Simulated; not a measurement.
# ZrN (Fm-3m): a series of runs

The runs below take ZrN through relaxation of cell and atoms, with PBE+D4, PBEsol+D3(BJ), PBEsol+D4, RPBE+D3(BJ).

Program: an electronic-structure code. These are calculated values, not measurements. Logs are shortened: lines on timing, memory, paths and dates and some standing lists are left out, and cuts for length are marked.

## 1. The structure

It takes space group Fm-3m (No. 225, cubic). The conventional cell has a = 4.600 Å, b = 4.600 Å, c = 4.600 Å, α = 90.00°, β = 90.00°, γ = 90.00°. Zr (site symmetry m-3m) has 6 N at 2.30 Å as nearest neighbours. N (site symmetry m-3m) is surrounded by 6 Zr at 2.30 Å.

## 2. Relaxation of cell and atoms, PBE+D4

input.yaml reads:

```yaml
crystal:
  lattice:
    - [0.0, 2.3, 2.3]
    - [2.3, 0.0, 2.3]
    - [2.3, 2.3, 0.0]
  atoms:
    - { symbol: Zr, position: [0.5, 0.5, 0.5] }
    - { symbol: "N", position: [0.0, 0.0, 0.0] }
hamiltonian:
  xc: pbe
  pseudopotentials: { kind: paw }
  dispersion: d4
kpoints:
  mp_grid: { grid: [10, 10, 10] }
scf:
  occupations: { method: fermi_dirac, width: 0.05 }
output:
  forces: true
  stress: true
relax:
  f_tol: 0.01
  max_steps: 40
  cell: { stress_tol: 0.05 }
```

Potentials or basis: built-in PAW.

Launch:

```console
dft run input.yaml --threads 2 --pin off --max-ram 5632MiB --backend cpu --events-out ev --progress --plain --runs-dir out
```

Log:

```text
Warning: RAYON_NUM_THREADS=2 ignored (pool sized by the plan → 2); use --threads N
Engine: dft, aarch64-unknown-linux-gnu
Pseudopotentials: kind: paw
Pseudopotential: Zr, paw, valence charge 12, recommended cutoff 420 eV (normal), Zr.paw
Pseudopotential: N, paw, valence charge 5, recommended cutoff 420 eV (normal), N.paw
Functional definition: PBE
  parameter kappa = 0.804
  parameter beta = 0.06672455060314922
  exchange = pbe_x(kappa = kappa, mu = beta*pi^2/3)
  correlation = pbe_c(beta = beta)
Crystal: 2 atoms, lattice volume = 24.334 Å³
Basis set: ecut = 420 eV, 531 PW (Γ), exchange–correlation on 48×48×48 points (8 copies of the dense FFT grid, shifted against one another)
Bands: 13, of which v1, the nominal top of the filled ones, is band 9 counted from 1 (8 counted from 0)
Symmetry: 48 space group operations
Space group: Fm-3m (ITA 225), of the structure as read, at distance tolerance 2.9e-5 Å
k-points: 47 of 1000
Non-local potential: Zr, projectors of the file, l = 0: 3, l = 1: 2, l = 2: 2, l = 3: 2
Non-local potential: N, projectors of the file, l = 0: 2, l = 1: 2, l = 2: 1
PAW form: soft (Blöchl's): semilocal exchange-correlation on the pseudo side does not see the compensation charge
PAW one-centre angular grid: Zr, 590 points (default); XC on 64 Gauss nodes
PAW one-centre angular grid: N, 110 points (default); XC on 64 Gauss nodes
Initial density: superposition of atomic densities (neutral atoms: chi_scale 0, normalization atom), corrected by the library's trained network
Initial wavefunctions: pseudopotential atomic-orbital guess
Functional: x = pbe(κ = 0.804, μ = 0.2195149727645171), c = pbe(β = 0.06672455060314922)
SCF iter   1: F=—  HF=-4571.867511 eV  |F-HF|=—  |Δ(HF+E_count)|=         —  Δρ=8.63e-4  dr2=1.37e-4  ethr=1.77e-3  ⟨swp⟩=5.0  Hψ=3002  notcnv=0
preconditioner: auto → none  [metal: Δε(μ)=0.014 eV  Ē_g=18.798 eV  σ=0.050 eV  W_gap=0.07  n_scr=8 (ndim 8)  ℏωp=29.2 eV  f_vac=0.000  D(μ)=0.82/eV (n_scr^D=8)  sad-step TF]
SCF iter   2: F=—  HF=-4571.867315 eV  |F-HF|=—  |Δ(HF+E_count)|=   1.96e-4  Δρ=4.54e-4  dr2=4.49e-5  ethr=8.06e-7  ⟨swp⟩=2.1  Hψ=1405  notcnv=0
SCF iter   3: F=—  HF=-4571.867340 eV  |F-HF|=—  |Δ(HF+E_count)|=   2.50e-5  Δρ=1.39e-4  dr2=4.80e-6  ethr=2.64e-7  ⟨swp⟩=2.3  Hψ=808  notcnv=0
SCF iter   4: F=—  HF=-4571.867338 eV  |F-HF|=—  |Δ(HF+E_count)|=   1.48e-6  Δρ=3.76e-5  dr2=3.13e-7  ethr=2.82e-8  ⟨swp⟩=2.2  Hψ=985  notcnv=0
iter 5 did not close the SCF: its close was put off for the readings that it lacked (scf_convergence_deferred on its scf_iter line)
SCF iter   5: F=-4571.867338 eV  HF=-4571.867338 eV  |F-HF|=3.75e-9  |Δ(HF+E_count)|=   5.07e-8  Δρ=6.27e-6  dr2=5.73e-9  ethr=1.84e-9  ⟨swp⟩=2.0  Hψ=1004  notcnv=0
SCF iter   6: F=-4571.867338 eV  HF=-4571.867338 eV  |F-HF|=4.94e-10  |Δ(HF+E_count)|=   7.10e-9  Δρ=2.19e-6  dr2=7.40e-10  ethr=3.37e-11  ⟨swp⟩=2.0  Hψ=1861  notcnv=0
SCF 1 converged in 6 iterations: F = -4571.867338 eV  dr2 = 7.40e-10
relax step   1: F+E_penalty+E_count = -4571.86733809 eV  Δ(F+E_penalty+E_count) = +0.000e0 eV  max|allowed force component| = 1.716e-29 eV/Å  Δτ_max = 0.0000 Å  P = -5.311 GPa  Ω = 24.334 Å³  (6 SCF iters, dr2 threshold 1.00e-7 eV, accepted)
Crystal: 2 atoms, lattice volume = 23.491 Å³
Basis set: ecut = 420 eV, 459 PW (Γ), exchange–correlation on 48×48×48 points (8 copies of the dense FFT grid, shifted against one another)
Initial density: handed on by an earlier stage of this run
Initial wavefunctions: those handed on with the density
iter 1 solved again at ethr=4.29e-5 eV; its pass at ethr=3.10e-3 eV (dr2=7.29e-3 eV) is discarded
SCF iter   1: F=—  HF=-4571.875906 eV  |F-HF|=—  |Δ(HF+E_count)|=         —  Δρ=5.38e-3  dr2=7.42e-3  ethr=4.29e-5  ⟨swp⟩=1.0  Hψ=3896  notcnv=0
preconditioner: auto → none  [metal: Δε(μ)=0.022 eV  Ē_g=19.032 eV  σ=0.050 eV  W_gap=0.11  n_scr=8 (ndim 8)  ℏωp=29.7 eV  f_vac=0.000  D(μ)=0.82/eV (n_scr^D=8)]
SCF iter   2: F=—  HF=-4571.874337 eV  |F-HF|=—  |Δ(HF+E_count)|=   1.57e-3  Δρ=1.45e-3  dr2=6.61e-4  ethr=4.29e-5  ⟨swp⟩=2.1  Hψ=723  notcnv=0
SCF iter   3: F=—  HF=-4571.874196 eV  |F-HF|=—  |Δ(HF+E_count)|=   1.41e-4  Δρ=2.47e-4  dr2=1.26e-5  ethr=3.89e-6  ⟨swp⟩=2.1  Hψ=715  notcnv=0
SCF iter   4: F=—  HF=-4571.874190 eV  |F-HF|=—  |Δ(HF+E_count)|=   5.62e-6  Δρ=3.43e-5  dr2=1.25e-7  ethr=7.41e-8  ⟨swp⟩=2.2  Hψ=847  notcnv=0
iter 5 did not close the SCF: its close was put off for the readings that it lacked (scf_convergence_deferred on its scf_iter line)
[... 52 lines left out ...]
iter 1 solved again at ethr=3.14e-9 eV; its pass at ethr=3.10e-3 eV (dr2=5.34e-7 eV) is discarded
SCF iter   1: F=—  HF=-4571.876094 eV  |F-HF|=—  |Δ(HF+E_count)|=         —  Δρ=4.34e-5  dr2=4.91e-7  ethr=3.14e-9  ⟨swp⟩=1.1  Hψ=3365  notcnv=0
preconditioner: auto → none  [metal: Δε(μ)=0.017 eV  Ē_g=18.932 eV  σ=0.050 eV  W_gap=0.09  n_scr=8 (ndim 8)  ℏωp=29.5 eV  f_vac=0.000  D(μ)=0.80/eV (n_scr^D=8)]
SCF iter   2: F=—  HF=-4571.876090 eV  |F-HF|=—  |Δ(HF+E_count)|=   3.42e-6  Δρ=1.14e-5  dr2=4.21e-8  ethr=2.89e-9  ⟨swp⟩=2.1  Hψ=716  notcnv=0
iter 3 did not close the SCF: its close was put off for the readings that it lacked (scf_convergence_deferred on its scf_iter line)
SCF iter   3: F=-4571.876090 eV  HF=-4571.876090 eV  |F-HF|=4.07e-10  |Δ(HF+E_count)|=   9.06e-9  Δρ=2.00e-6  dr2=8.94e-10  ethr=2.48e-10  ⟨swp⟩=2.0  Hψ=708  notcnv=0
iter 4 did not close the SCF: its close was put off for the readings that it lacked (scf_convergence_deferred on its scf_iter line)
SCF iter   4: F=-4571.876090 eV  HF=-4571.876090 eV  |F-HF|=4.55e-12  |Δ(HF+E_count)|=  3.00e-11  Δρ=3.05e-7  dr2=9.67e-12  ethr=5.26e-12  ⟨swp⟩=2.2  Hψ=816  notcnv=0
iter 5 did not close the SCF: its close was put off for the readings that it lacked (scf_convergence_deferred on its scf_iter line)
SCF iter   5: F=-4571.876090 eV  HF=-4571.876090 eV  |F-HF|=9.09e-13  |Δ(HF+E_count)|=  4.55e-12  Δρ=2.39e-8  dr2=4.55e-14  ethr=1.00e-12  ⟨swp⟩=1.0  Hψ=611  notcnv=0
iter 6 did not close the SCF: its close was put off for the readings that it lacked (scf_convergence_deferred on its scf_iter line)
SCF iter   6: F=-4571.876090 eV  HF=-4571.876090 eV  |F-HF|=1.82e-12  |Δ(HF+E_count)|=    0.00e0  Δρ=4.90e-9  dr2=1.17e-15  ethr=1.00e-12  ⟨swp⟩=1.0  Hψ=611  notcnv=0
SCF iter   7: F=-4571.876090 eV  HF=-4571.876090 eV  |F-HF|=0.00e0  |Δ(HF+E_count)|=  1.82e-12  Δρ=6.75e-10  dr2=2.78e-17  ethr=1.00e-12  ⟨swp⟩=1.0  Hψ=1411  notcnv=0
SCF 6 converged in 7 iterations: F = -4571.876090 eV  dr2 = 2.78e-17
relax step   6: F+E_penalty+E_count = -4571.87609026 eV  Δ(F+E_penalty+E_count) = -1.686e-5 eV  max|allowed force component| = 9.581e-30 eV/Å  Δτ_max = 0.0000 Å  P = -0.000 GPa  Ω = 23.813 Å³  energy of the carried Pulay correction = +1.537e-5 eV  (7 SCF iters, dr2 threshold 1.30e-8 eV, accepted)
iter 1 solved again at ethr=2.81e-8 eV; its pass at ethr=3.10e-3 eV (dr2=4.78e-6 eV) is discarded
SCF iter   1: F=—  HF=-4571.876091 eV  |F-HF|=—  |Δ(HF+E_count)|=         —  Δρ=5.00e-7  dr2=1.19e-11  ethr=2.81e-8  ⟨swp⟩=3.4  Hψ=4940  notcnv=0
eigensolver tolerance schedule: the retry pair's looser diagonalisation over-reported the residual by 399897.50 of it (diagonalisation noise at an unbounded share of the residual, at the tolerance the schedule requests for it); recorded, not acted on — ethr = c·dr2/N_el stays at c = 1.0e-1
SCF iter   2: F=—  HF=-4571.876088 eV  |F-HF|=—  |Δ(HF+E_count)|=   3.06e-6  Δρ=3.29e-7  dr2=5.61e-12  ethr=1.00e-12  ⟨swp⟩=2.8  Hψ=1249  notcnv=0
iter 3 did not close the SCF: its close was put off for the readings that it lacked (scf_convergence_deferred on its scf_iter line)
SCF iter   3: F=-4571.876088 eV  HF=-4571.876088 eV  |F-HF|=3.64e-12  |Δ(HF+E_count)|=  4.55e-12  Δρ=2.12e-7  dr2=2.02e-12  ethr=1.00e-12  ⟨swp⟩=1.0  Hψ=611  notcnv=0
iter 4 did not close the SCF: its close was put off for the readings that it lacked (scf_convergence_deferred on its scf_iter line)
SCF iter   4: F=-4571.876088 eV  HF=-4571.876088 eV  |F-HF|=2.73e-12  |Δ(HF+E_count)|=  3.64e-12  Δρ=1.81e-8  dr2=1.77e-14  ethr=1.00e-12  ⟨swp⟩=1.0  Hψ=611  notcnv=0
iter 5 did not close the SCF: its close was put off for the readings that it lacked (scf_convergence_deferred on its scf_iter line)
SCF iter   5: F=-4571.876088 eV  HF=-4571.876088 eV  |F-HF|=9.09e-13  |Δ(HF+E_count)|=  1.82e-12  Δρ=1.86e-9  dr2=5.59e-16  ethr=1.00e-12  ⟨swp⟩=1.0  Hψ=611  notcnv=0
iter 6 did not close the SCF: its close was put off for the readings that it lacked (scf_convergence_deferred on its scf_iter line)
SCF iter   6: F=-4571.876088 eV  HF=-4571.876088 eV  |F-HF|=9.09e-13  |Δ(HF+E_count)|=  1.82e-12  Δρ=6.23e-10  dr2=4.13e-17  ethr=1.00e-12  ⟨swp⟩=1.0  Hψ=611  notcnv=0
SCF iter   7: F=-4571.876088 eV  HF=-4571.876088 eV  |F-HF|=2.73e-12  |Δ(HF+E_count)|=  1.82e-12  Δρ=2.32e-10  dr2=4.36e-18  ethr=1.00e-12  ⟨swp⟩=1.7  Hψ=1522  notcnv=0
SCF 7 converged in 7 iterations: F = -4571.876088 eV  dr2 = 4.36e-18
relax step   7: F+E_penalty+E_count = -4571.87608812 eV  Δ(F+E_penalty+E_count) = +2.142e-6 eV  max|allowed force component| = 9.532e-30 eV/Å  Δτ_max = 0.0000 Å  P = -0.001 GPa  Ω = 23.813 Å³  stress off target by 5.29e-4 GPa  SCF on the basis re-selected at this cell (its energy is not comparable with the rows above)  (7 SCF iters)
basis re-selected at this cell: Δ(F+E_penalty+E_count) = +2.142e-6 eV, ΔP = -0.000 GPa vs the last step (what re-selecting the basis moved, of the pressure what is left beyond the Pulay correction that the steps carried, after the strain that the cell walked since its last selection, with what the two solves' SCF thresholds leave and, on support functions, any second-order correction that the steps lacked; it is no measure of the basis error at this ecutwfc). This SCF's stress stands 5.29e-4 GPa from its target on what of the cell is left free (relax.cell.stress_tol is 5.00e-2 GPa) and its largest allowed force component is 9.53e-30 eV/Å (relax.f_tol is 1.00e-2 eV/Å): within both
SCF converged after 7 iterations
Free energy (F): -4571.876088 eV
Harris-Foulkes:  -4571.876088 eV  (|F-HF|=2.73e-12)
Internal energy: -4571.869827 eV  (E = F + TS)
E sigma→0 (E₀):  -4571.872958 eV
Entropy (-TS):   -0.006261 eV (-3.131 meV/atom)
Fermi energy:    17.940738 eV
--- Per-component energies (eV) ---
  E_band       = -22.201632
  E_kinetic    = 468.492362
  E_local      = -616.094694  (includes V_loc(G=0)·N_el)
  E_nonlocal   = 123.222816
  E_hartree    = 185.849579
  E_xc         = -224.559717
  E_vxc        = -271.141196  (∫ρ·V_xc dr)
  E_paw        = -3080.503830  (= ΣΔE_a)
  E_vpaw       = -98.380196  (= ΣTr[D̂ρ^β])
  E_aug_tail   = 0.000117  (compensation charges beyond the density's cutoff)
  E_ewald      = -1427.703981
  E_disp       = -0.572480  (pairwise vdW)
  E_smearing   = -0.006261  (= −TS)
  E_closure    = 0.000000  (closes the sum)
  Σ components = -4571.876088   (vs F -4571.876088, Δ=0.00e0)
--- Forces (eV/Å), atoms counted from 1 ---
  atom   1  Zr     0.00000000    -0.00000000    -0.00000000
  atom   2  N     -0.00000000     0.00000000     0.00000000
  max |Σ_I F_I| component: 1.88e-29 eV/Å
--- Stress (GPa, compression-positive) ---
       -0.000529      -0.000000      -0.000000
       -0.000000      -0.000529       0.000000
       -0.000000       0.000000      -0.000529
  P = ⅓ Tr σ = -0.0005 GPa (-0.005 kbar)
--- Relaxed structure (5 steps of the walk, 5 accepted, 2 SCFs on fresh bases) ---
  F+E_penalty+E_count = -4571.87608812 eV   max|allowed force component| = 9.532e-30 eV/Å   (the final SCF, on the basis selected at the relaxed cell)
  cell:  # Å, volume = 23.8130 Å³
    - [6.620001725713045e-34, 2.283466650906231, 2.283466650906231]
    - [2.283466650906231, 3.3717043700431496e-34, 2.283466650906231]
    - [2.283466650906231, 2.283466650906231, 1.764272566390098e-33]
  atoms:
    - { symbol: Zr, position: [0.5, 0.5, 0.5] }
    - { symbol: N, position: [-1.5700515850968348e-35, 1.308376320913682e-35, 1.9189519373407405e-35] }
```

It took 5.6 s on 2 threads of Arm Neoverse V1, shared host; peak memory 0.3 GiB.

What came out:

- Free energy: -4571.8761 eV
- Relaxed volume: 11.91 Å³/atom
- Relaxed cell: a = 3.229 Å, b = 3.229 Å, c = 3.229 Å, α = 60.00°, β = 60.00°, γ = 60.00°
- Space group after relaxing (to 0.05 Å): Fm-3m (No. 225)
- Energy gained by relaxing: 4.4 meV/atom
- Ionic steps: 7
- Pressure after relaxing: 0.0 GPa

The path:
```tsv
step	energy change (eV)	largest force (eV/Å)	volume (Å³)
1	0.0000	0.0000	24.33
2	-0.0069	0.0000	23.49
3	-0.0098	0.0000	23.83
4	-0.0099	0.0000	23.82
5	-0.0087	0.0000	23.82
6	-0.0088	0.0000	23.81
7	-0.0087	0.0000	23.81
```

Final structure:
```
CELL_PARAMETERS angstrom
0.00000 2.28347 2.28347
2.28347 0.00000 2.28347
2.28347 2.28347 0.00000
ATOMIC_POSITIONS crystal
Zr 0.50000 0.50000 0.50000
N 0.00000 0.00000 0.00000
```

Caveat: the plane-wave basis is chosen anew once the cell has moved, so the energies of steps on either side of that aren't comparable; the pressure holds a Pulay correction of +0.4 GPa for the finite cutoff.

[end of part 1 of 2]
